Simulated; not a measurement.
CuSe2: convergence with smearing width

Input of the first run (smearing width 0.3 eV); the others differ in this setting and in those tied to it:

Contents of input.yaml:

```yaml
crystal:
  lattice:
    - [5.0252, 0.0, 0.0]
    - [0.0, 6.1941, 0.0]
    - [0.0, 0.0, 3.7447]
  atoms:
    - { symbol: Se, position: [0.6835, 0.1151, 0.5] }
    - { symbol: Se, position: [0.3165, 0.8849, 0.5] }
    - { symbol: Se, position: [0.1835, 0.3849, 0.0] }
    - { symbol: Se, position: [0.8165, 0.6151, 0.0] }
    - { symbol: Cu, position: [0.5, 0.5, 0.5] }
    - { symbol: Cu, position: [0.0, 0.0, 0.0] }
hamiltonian:
  xc: r2scan
  pseudopotentials: { kind: paw }
kpoints:
  mp_grid: { grid: [5, 4, 6] }
scf:
  occupations: { method: methfessel_paxton, width: 0.3 }
output:
  forces: true
  stress: true
  eigenvalues: true
```

Potentials or basis: built-in PAW.

Run with:

```bash
$ dft run input.yaml --threads 2 --pin off --max-ram 5632MiB --backend cpu --events-out ev --progress --plain --runs-dir out
```

Hardware: 2 threads of Arm Neoverse V2 (shared host).

Task: The values tried are 0.3 eV, 0.2 eV, 0.15 eV, 0.1 eV, 0.05 eV, 0.025 eV, 0.01 eV, 0.005 eV, loosest first. From which on does the largest force stay within 0.005 eV/Å of the tightest run that finished?

Result: From 0.2 eV on.

```tsv
smearing width	energy less the tightest run, at zero smearing (meV/atom)	largest force (eV/Å)	SCF cycles	CPU time (s)	peak memory (GiB)
0.3 eV	-0.78	0.092	8	30	0.76
0.2 eV	-0.66	0.087	8	30	0.77
0.15 eV	-0.54	0.087	8	31	0.76
0.1 eV	-0.43	0.086	8	30	0.76
0.05 eV	-0.18	0.085	9	33	0.76
0.025 eV	-0.06	0.085	10	32	0.76
0.01 eV	-0.01	0.085	11	37	0.77
0.005 eV	0.00	0.083	13	43	0.77
```

Against the tightest run, the energy stays within 1 meV/atom from 0.3 eV on. Narrower smearing needs a denser k mesh, so at a fixed mesh the narrowest width isn't the most accurate. The tightest run that finished is the yardstick and may itself not be fully converged.

Caveat, for the tightest run too: the run has no spin polarisation; the PAW data sets come from PBE, with cores solved anew for the run's functional, which leaves a small shift of forces and pressure.
